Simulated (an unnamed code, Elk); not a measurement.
Files that Elk wrote for LaSb, in atomic units. Level of theory: DFT, PBE, all-electron APW+lo, Dirac cores, scalar-relativistic bands (Elk 11.2.3 with local patches).

```xyz
2
Lattice="0.0000 3.2812 3.2812 3.2812 0.0000 3.2812 3.2812 3.2812 0.0000" Properties=species:S:1:pos:R:3 pbc="T T T"
La    0.0000    0.0000    0.0000
Sb    3.2812    3.2812    3.2812
```

The cell is the one relaxed in the Materials Project (mp-1065), not relaxed further here; entries there can be hypothetical.

Sampling and basis: a Γ-centred 9×9×9 k mesh, Fermi–Dirac smearing of 0.0816 eV, R·Kmax = 8 on the mean sphere radius, lmax = 10, no spin polarisation; local orbitals for empty d or f shells were added to the species files; the unnamed code's LAPW agrees with Elk's plain run of this crystal in finding no gap (where the two part, Elk's levels and gaps are left out).

LINENGY.OUT

```
Species : 1 (La), atom : 1
 APW functions :
  l = 0, energy derivative = 0 :   0.1500000000    
  l = 1, energy derivative = 0 :   0.1500000000    
  l = 2, energy derivative = 0 :   0.1500000000    
  l = 3, energy derivative = 0 :   0.1500000000    
  l = 4, energy derivative = 0 :   0.1500000000    
  l = 5, energy derivative = 0 :   0.1500000000    
  l = 6, energy derivative = 0 :   0.1500000000    
  l = 7, energy derivative = 0 :   0.1500000000    
  l = 8, energy derivative = 0 :   0.1500000000    
  l = 9, energy derivative = 0 :   0.1500000000    
  l = 10, energy derivative = 0 :   0.1500000000    
 local-orbital functions :
  l.o. = 1, l = 0, energy derivative = 0 :   0.1500000000    
  l.o. = 1, l = 0, energy derivative = 1 :   0.1500000000    
  l.o. = 2, l = 1, energy derivative = 0 :   0.1500000000    
  l.o. = 2, l = 1, energy derivative = 1 :   0.1500000000    
  l.o. = 3, l = 2, energy derivative = 0 :   0.1500000000    
  l.o. = 3, l = 2, energy derivative = 1 :   0.1500000000    
  l.o. = 4, l = 0, energy derivative = 0 :   0.1500000000    
  l.o. = 4, l = 0, energy derivative = 0 :  -0.9593145104    
  l.o. = 5, l = 1, energy derivative = 0 :   0.1500000000    
  l.o. = 5, l = 1, energy derivative = 0 :  -0.3274569316    
  l.o. = 6, l = 3, energy derivative = 0 :   0.5000000000    
  l.o. = 6, l = 3, energy derivative = 1 :   0.5000000000    
  l.o. = 7, l = 3, energy derivative = 0 :   0.5000000000    
  l.o. = 7, l = 3, energy derivative = 1 :   0.5000000000    
  l.o. = 7, l = 3, energy derivative = 2 :   0.5000000000    
Species : 2 (Sb), atom : 1
 APW functions :
  l = 0, energy derivative = 0 :   0.1500000000    
  l = 1, energy derivative = 0 :   0.1500000000    
  l = 2, energy derivative = 0 :   0.1500000000    
  l = 3, energy derivative = 0 :   0.1500000000    
  l = 4, energy derivative = 0 :   0.1500000000    
  l = 5, energy derivative = 0 :   0.1500000000    
  l = 6, energy derivative = 0 :   0.1500000000    
  l = 7, energy derivative = 0 :   0.1500000000    
  l = 8, energy derivative = 0 :   0.1500000000    
  l = 9, energy derivative = 0 :   0.1500000000    
  l = 10, energy derivative = 0 :   0.1500000000    
 local-orbital functions :
  l.o. = 1, l = 0, energy derivative = 0 :   0.1500000000    
  l.o. = 1, l = 0, energy derivative = 1 :   0.1500000000    
  l.o. = 2, l = 1, energy derivative = 0 :   0.1500000000    
  l.o. = 2, l = 1, energy derivative = 1 :   0.1500000000    
  l.o. = 3, l = 2, energy derivative = 0 :   0.1500000000    
  l.o. = 3, l = 2, energy derivative = 1 :   0.1500000000    
  l.o. = 4, l = 2, energy derivative = 0 :   0.1500000000    
  l.o. = 4, l = 2, energy derivative = 0 :  -0.7806634223    
  l.o. = 5, l = 0, energy derivative = 0 :   0.1500000000    
  l.o. = 5, l = 0, energy derivative = 0 :   0.1746938394
```

EVALCORE.OUT

```
Species :    1 (La), atom :    1
 n =  1, l =  0, k =  1 :   -1422.459434    
 n =  2, l =  0, k =  1 :   -225.9479067    
 n =  2, l =  1, k =  1 :   -213.0554146    
 n =  2, l =  1, k =  2 :   -197.8725784    
 n =  3, l =  0, k =  1 :   -47.94937309    
 n =  3, l =  1, k =  1 :   -42.51643977    
 n =  3, l =  1, k =  2 :   -39.55715534    
 n =  3, l =  2, k =  2 :   -30.04619084    
 n =  3, l =  2, k =  3 :   -29.41309979    
 n =  4, l =  0, k =  1 :   -9.301153006    
 n =  4, l =  1, k =  1 :   -7.302638037    
 n =  4, l =  1, k =  2 :   -6.673622544    
 n =  4, l =  2, k =  2 :   -3.398979133    
 n =  4, l =  2, k =  3 :   -3.289859738    
Species :    2 (Sb), atom :    1
 n =  1, l =  0, k =  1 :   -1112.510763    
 n =  2, l =  0, k =  1 :   -168.8587655    
 n =  2, l =  1, k =  1 :   -157.9395412    
 n =  2, l =  1, k =  2 :   -148.6853543    
 n =  3, l =  0, k =  1 :   -32.74489146    
 n =  3, l =  1, k =  1 :   -28.28301029    
 n =  3, l =  1, k =  2 :   -26.57534908    
 n =  3, l =  2, k =  2 :   -18.69996001    
 n =  3, l =  2, k =  3 :   -18.34507822    
 n =  4, l =  0, k =  1 :   -5.015023753    
 n =  4, l =  1, k =  1 :   -3.506581810    
 n =  4, l =  1, k =  2 :   -3.191059536
```

(1) The reference level, the Fermi level, lies at 0.23354 Ha. How far below it, in eV, is the 4p1/2 level of the first atom?

## Answers

(1) 205.07 eV.

Wall times with 2 atoms in the input: unnamed code, 19 s on one thread (processor not recorded). The unnamed code was a development build.
